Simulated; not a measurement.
Set up this calculation, as the native input.

```
Task                : projected density of states
Functional          : PBEsol
Potentials or basis : built-in PAW
Cutoff              : 420 eV (not typed: the program's choice for these potentials)
k mesh              : 7 × 7 × 5
Occupations         : fermi-dirac, width 0.05 eV
Spin                : no spin polarisation
Hubbard terms       : Pd d U = 2 eV
Hubbard projectors  : ortho-atomic (the default)
Double counting     : fll (the default)
```

TePd:

```xyz
4
Lattice="4.1521 0.0000 0.0000 -2.0760 3.5958 0.0000 0.0000 0.0000 5.6719" Properties=species:S:1:pos:R:3 pbc="T T T"
Te    2.0761    1.1986    4.2539
Te    0.0000    2.3972    1.4180
Pd    0.0000    0.0000    2.8359
Pd    0.0000    0.0000    0.0000
```

These files were run (other wordings do the same):

input.yaml

```yaml
crystal:
  lattice:
    - [4.1521, 0.0, 0.0]
    - [-2.07605, 3.5958240791, 0.0]
    - [0.0, 0.0, 5.6719]
  atoms:
    - { symbol: Te, position: [0.6666666667, 0.3333333333, 0.75] }
    - { symbol: Te, position: [0.3333333333, 0.6666666667, 0.25] }
    - { symbol: Pd, position: [0.0, 0.0, 0.5] }
    - { symbol: Pd, position: [0.0, 0.0, 0.0] }
hamiltonian:
  xc: pbesol
  pseudopotentials: { kind: paw }
  hubbard: { sites: [{ species: Pd, l: d, u_eff: 2.0 }] }
kpoints:
  mp_grid: { grid: [7, 7, 5] }
scf:
  occupations: { method: fermi_dirac, width: 0.05 }
  n_extra_bands: 10
output:
  forces: true
  stress: true
  eigenvalues: true
  dos: { projected: true, de: 0.05, nscf_kmesh: { grid: [11, 11, 8] } }
```

Potentials or basis: built-in PAW.

The run is started by

```console
$ dft run input.yaml --threads 2 --pin off --max-ram 5632MiB --backend cpu --events-out ev --progress --plain --runs-dir out
```

Results of the run:

The pressure is -0.8 GPa, the band gap on the k mesh is none (metal or under the smearing width) and the density of states at the Fermi level is 1.44 states/eV per cell.

Caveat: U without spin polarisation on a metal has little footing; the PAW data sets come from PBE, with cores solved anew for the run's functional, which leaves a small shift of forces and pressure; the U is typed as a test and isn't derived for this compound.

It took 12 s on 2 threads of Arm Neoverse V1, on a shared host, peak memory 0.5 GiB.
